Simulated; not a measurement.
Cr3Fe:

```
CELL_PARAMETERS angstrom
3.57268 0.00000 0.00000
0.00000 3.57268 0.00000
0.00000 0.00000 3.57268
ATOMIC_POSITIONS crystal
Fe 0.00000 0.00000 0.00000
Cr 0.50000 0.00000 0.50000
Cr 0.50000 0.50000 0.00000
Cr 0.00000 0.50000 0.50000
```

The cell comes from a database or a generator and needn't be the stable form of this composition.

| Quantity | Value |
| --- | --- |
| Program | unnamed code |
| Task | single point |
| Functional | PBE |
| Potentials or basis | built-in PAW |
| Cutoff | 420 eV (not typed: the program's choice for these potentials) |
| k mesh | 8 × 8 × 8 |
| Occupations | fermi-dirac, width 0.05 eV |
| Spin | collinear spin, ferromagnetic start |
| Starting moments | [3.0, 3.0, 3.0, 3.0] μB |

On this cell: pressure 0.7 GPa; largest force zero by symmetry; net moment 0.57 μB per cell; site moments Fe +0.76; Cr -0.06 μB; band gap on the k mesh none (metal or under the smearing width).

The same run follows on a disturbed copy (atoms moved at random, drawn with an rms of 0.05 Å):

```
Fe Cr
1.0
     3.57268    0.00000    0.00000
     0.00000    3.57268    0.00000
     0.00000    0.00000    3.57268
Fe Cr
1 3
Direct
  0.00342 0.00697 0.99481
  0.49077 0.00386 0.49157
  0.50640 0.50596 0.01280
  0.99069 0.50813 0.49668
```

Task: What changes?

Result: The energy (extrapolated to zero smearing) moves by +8.3 meV/atom; pressure 1.0 GPa; largest force 0.708 eV/Å; net moment 0.51 μB per cell; site moments Fe +0.67; Cr -0.05 μB; band gap on the k mesh none (metal or under the smearing width).

Forces on the atoms (eV/Å):
```
Fe  -0.063  0.037 -0.227
Cr   0.090  0.114  0.501
Cr  -0.251 -0.051 -0.660
Cr   0.224 -0.101  0.386
```

Stress tensor (GPa, compression positive):
```
 0.93  0.00 -0.11
 0.00  1.15  0.01
-0.11  0.01  0.77
```

Caveats: the starting moments weren't kept.

Run times: of two timed runs behind this (PBE single point; inputs of 4 atoms), the shorter took 17 s of wall time and the longer 3.4 min, on 2 threads of Intel Xeon at 2.5 GHz (Skylake/Cascade Lake). Launch command: `dft run input.yaml --threads 2 --pin off --max-ram 5120MiB --backend cpu --events-out ev --progress --plain --runs-dir out`. The hosts were shared, and the program was a development build.
